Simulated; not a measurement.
Kick test of a cell of Co2Ge

It was relaxed at this level from a Materials Project cell.

All numbers below come from DFT PBE, scalar-relativistic, plane waves, PAW. Plane waves to 420 eV, a k mesh through Γ of 8×10×6 on the computed 12-atom cell and Gaussian smearing (0.10 eV); collinear spin from starting moments 0.7 0.7 0.7 0.7 0.7 0.7 0.7 0.7 0.0 0.0 0.0 0.0 μB.

The cell below (12 atoms, space group Pnma (No. 62)) is relaxed within its symmetry.

```yaml
crystal:
  lattice:
    - [5.04105, 0.00000, 0.00000]
    - [0.00000, 3.83330, 0.00000]
    - [0.00000, 0.00000, 7.21791]
  atoms:
    - { symbol: Co, position: [0.82594, 0.25000, 0.93754] }
    - { symbol: Co, position: [0.32594, 0.25000, 0.56246] }
    - { symbol: Co, position: [0.17406, 0.75000, 0.06246] }
    - { symbol: Co, position: [0.67406, 0.75000, 0.43754] }
    - { symbol: Co, position: [0.46312, 0.25000, 0.22131] }
    - { symbol: Co, position: [0.96312, 0.25000, 0.27869] }
    - { symbol: Co, position: [0.53688, 0.75000, 0.77869] }
    - { symbol: Co, position: [0.03688, 0.75000, 0.72131] }
    - { symbol: Ge, position: [0.79653, 0.25000, 0.60620] }
    - { symbol: Ge, position: [0.29653, 0.25000, 0.89380] }
    - { symbol: Ge, position: [0.20347, 0.75000, 0.39380] }
    - { symbol: Ge, position: [0.70347, 0.75000, 0.10620] }
```

For the test it was strained at random (σ = 1.5 % a component), the atoms were moved at random (σ = 0.10 Å), and all was relaxed again on a coarse 6×4×4 mesh (in the run’s order of axes) with 0.20 eV smearing, with no symmetry imposed.

Another magnetic order may lie lower.

**Question.** What happens?

**Answer.** It returns, within 1 meV/atom of the unmoved cell on that mesh and with the same symmetry when read at 0.1 Å. So it is stable against the distortions that fit this cell and that this random move excites. Modes that don't fit the cell aren't tested.

Wall-clock times with 12 atoms in the input, where recorded: PBE single point, 28 s; PBE cell relaxation (2 runs), 4.3 to 5.9 min each. They ran on 4 threads of Intel Xeon 6975P-C (Granite Rapids). Launch command: `dft run input.yaml --threads 4 --pin off --max-ram 8192MiB --backend cpu --events-out ev --progress --plain --runs-dir out`. Each time covers all that its run computed. The hosts were shared, and the program was a development build.
